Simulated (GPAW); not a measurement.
Runs of GPAW 26.7.0 on MnO. Symmetry: Fm-3m, No. 225, cubic system. The conventional cell has a = 4.448 Å, b = 4.448 Å, c = 4.448 Å, α = 90.00°, β = 90.00°, γ = 90.00°. Mn (site symmetry m-3m) has 6 O at 2.22 Å as nearest neighbours. O (site symmetry m-3m) has 6 Mn at 2.22 Å as nearest neighbours. The cell is a database's computed one.

```tsv
task	level	potentials or basis	U	cell	k mesh	cutoff (eV)	smearing	band path	band points	optimizer	fmax	max steps	grid spacing	mesh quality	gap on the mesh (eV)	pressure (GPa)	moment (μB)	relaxed volume (Å³/atom)
band structure	r2SCAN	GPAW PAW data sets (gpaw-data 1.2.1), pw	-	as given	7 × 7 × 7	800	fermi-dirac 0.05 eV	GXWKGLUWLK,UX	100	-	-	-	-	not flagged	-	(c)	4.99	-
hyperfine couplings	RPBE	the program's PAW data sets (release 1.2.1) made for this functional, fd	-	as given	10 × 10 × 10	-	fermi-dirac 0.05 eV	-	-	-	-	-	0.16 Å	not flagged	none	-	4.81	-
band structure	PBEsol+U	PAW data sets generated in the run's folder for this functional, pw	Mn d U = 8 eV	as given	10 × 10 × 10	800	fermi-dirac 0.05 eV	GXWKGLUWLK,UX	80	-	-	-	-	not flagged	0.94	6.1	5.00	-
band structure	PBEsol+U	PAW data sets generated in the run's folder for this functional, pw	Mn d U = 2 eV	as given	10 × 10 × 10	800	fermi-dirac 0.05 eV	GXWKGLUWLK,UX	80	-	-	-	-	not flagged	-	1.9	5.00	-
band structure	PBEsol+U	PAW data sets generated in the run's folder for this functional, pw	Mn d U = 4 eV	as given	10 × 10 × 10	800	fermi-dirac 0.05 eV	GXWKGLUWLK,UX	80	-	-	-	-	not flagged	-	(a)	5.00	-
relaxation of cell and atoms	PBEsol+D3	PAW data sets generated in the run's folder for this functional, pw	-	relaxed	9 × 9 × 9	800	fermi-dirac 0.05 eV	-	-	BFGS	0.02 eV/Å	60	-	not flagged	none	0.1	4.56	(b)
band structure	LDA+U	the program's PAW data sets (release 1.2.1) made for this functional, pw	Mn d U = 1 eV	as given	7 × 7 × 7	800	fermi-dirac 0.05 eV	GXWKGLUWLK,UX	80	-	-	-	-	not flagged	-	-8.5	4.86	-
electron localisation function	BP86	PAW data sets generated in the run's folder for this functional, pw	-	as given	5 × 5 × 5	680	methfessel-paxton 0.005 eV	-	-	-	-	-	-	coarse	none	-0.7	4.71	-
relaxation of cell and atoms	PBEsol	PAW data sets generated in the run's folder for this functional, pw	-	relaxed	9 × 9 × 9	800	fermi-dirac 0.05 eV	-	-	BFGS	0.02 eV/Å	60	-	not flagged	none	-0.1	4.60	10.47
band structure	PBEsol	PAW data sets generated in the run's folder for this functional, pw	-	as given	10 × 10 × 10	800	fermi-dirac 0.05 eV	GXWKGLUWLK,UX	80	-	-	-	-	not flagged	-	-5.9	4.72	-
```

Alike in all rows: spin collinear, ferromagnetic start.

**Question.** Fill in the values left out.

**Answer.** (a) 3.5; (b) 10.31; (c) 3.4.

Caveats: some runs use coarse meshes; a cell with one magnetic atom can't hold antiferromagnetic order, which such compounds often take; semilocal functionals often make such compounds metallic where correlation or magnetic order opens a gap, which also shifts bond lengths (some runs); each step starts from the last one's moments, so a moment once lost doesn't come back (some runs); the real-space grid changes only in steps as the cell moves (some runs); the PAW data sets were made with another functional, which shifts forces and pressure a little (some runs); the dipolar part lacks the spin inside other atoms' spheres (some runs); the real-space grid adds noise to forces (some runs).

A k mesh can miss the band edges.

A gap of «none» marks a metal or a gap under the smearing width.

Not every run made on this cell is shown here.

Time and hardware: 10 timed runs behind this (inputs of 2 atoms) needed 27 s to 5.4 min of wall time each (median 1.9 min), on one thread of Arm Neoverse V1 or Intel Xeon Platinum 8259CL (Skylake/Cascade Lake). Of these: LDA+U band structure, 77 s; PBEsol band structure, 1.9 min; PBEsol+U band structure (3 runs), 1.9 to 2 min each; PBEsol cell relaxation, 2.6 min; r2SCAN band structure, 4.6 min; PBEsol+D3 cell relaxation, 5.4 min. Each time covers all that its run computed. The hosts were shared with other jobs, which can slow a run.
